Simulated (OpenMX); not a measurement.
Write the native input for OpenMX 3.8.5 that does the following.

```yaml
Task: single point
Functional: PBE
Potentials_or_basis: OpenMX 2013 PBE set, Cu6.0H-s3p2d2, O6.0-s2p2d1, grid cutoff 500 Ry
k_mesh: 9 × 9 × 9
Occupations: fermi-dirac, width 0.05 eV
Spin: no spin polarisation
Mixing_scheme: rmm-diisk
SCF_threshold: 1e-08 Ha
Solver: band
Max_SCF_cycles: 100
```

CuO:

```xyz
2
Lattice="0.0000 2.1166 2.1166 2.1166 0.0000 2.1166 2.1166 2.1166 0.0000" Properties=species:S:1:pos:R:3 pbc="T T T"
Cu    1.9814    1.9843    0.1219
O     2.2518    2.2488    1.9946
```

The cell comes from a database or a generator and needn't be the stable form of this composition.

These files were run (other wordings do the same):

CuO.dat

```
System.CurrrentDirectory             ./
System.Name                          CuO
DATA.PATH                            ./DFT_DATA13
level.of.stdout                      1
level.of.fileout                     0
Species.Number                       2
<Definition.of.Atomic.Species
  Cu  Cu6.0H-s3p2d2          Cu_PBE13H
  O   O6.0-s2p2d1            O_PBE13
Definition.of.Atomic.Species>

Atoms.Number                         2
Atoms.SpeciesAndCoordinates.Unit     FRAC
<Atoms.SpeciesAndCoordinates
    1  Cu    0.0294977200    0.0281008700    0.9080259900   9.500  9.500
    2  O     0.4705022800    0.4718991300    0.5919740100   3.000  3.000
Atoms.SpeciesAndCoordinates>

Atoms.UnitVectors.Unit               Ang
<Atoms.UnitVectors
     0.0000000000    2.1165600000    2.1165600000
     2.1165600000    0.0000000000    2.1165600000
     2.1165600000    2.1165600000    0.0000000000
Atoms.UnitVectors>

scf.XcType                           GGA-PBE
scf.SpinPolarization                 off
scf.ElectronicTemperature            580.226
scf.energycutoff                     500.0
scf.maxIter                          100
scf.EigenvalueSolver                 band
scf.Kgrid                            9 9 9
scf.Mixing.Type                      rmm-diisk
scf.Init.Mixing.Weight               0.05
scf.Min.Mixing.Weight                0.001
scf.Max.Mixing.Weight                0.3
scf.Mixing.History                   25
scf.Mixing.StartPulay                8
scf.criterion                        1.0e-8
scf.stress.tensor                    on
MD.Type                              nomd
```

Potentials or basis: OpenMX 2013 PBE set, Cu6.0H-s3p2d2, O6.0-s2p2d1, grid cutoff 500 Ry.

Command:

```sh
$ openmx CuO.dat -nt 1 > CuO.std
```

It gave:

```json
{
  "Pressure": "22.9 GPa",
  "Largest force": "1.413 eV/Å",
  "Band gap on the k mesh": "none (metal or under the smearing width)",
  "Mulliken charges": "Cu +0.39; O -0.39 e"
}
```

Caveat: Mulliken charges move with the basis; the basis of atomic orbitals isn't converged, which shifts pressures, moduli and gaps; an odd number of electrons without spin polarisation forces a metal; a magnetic or distorted state may lie lower; the run has no spin polarisation; semilocal functionals often make such compounds metallic where correlation or magnetic order opens a gap, which also shifts bond lengths.

Run time: 2.3 min on 1 thread of Intel(R) Xeon(R) Platinum 8488C (Sapphire Rapids), with other jobs on the host, peak memory 0.55 GiB.
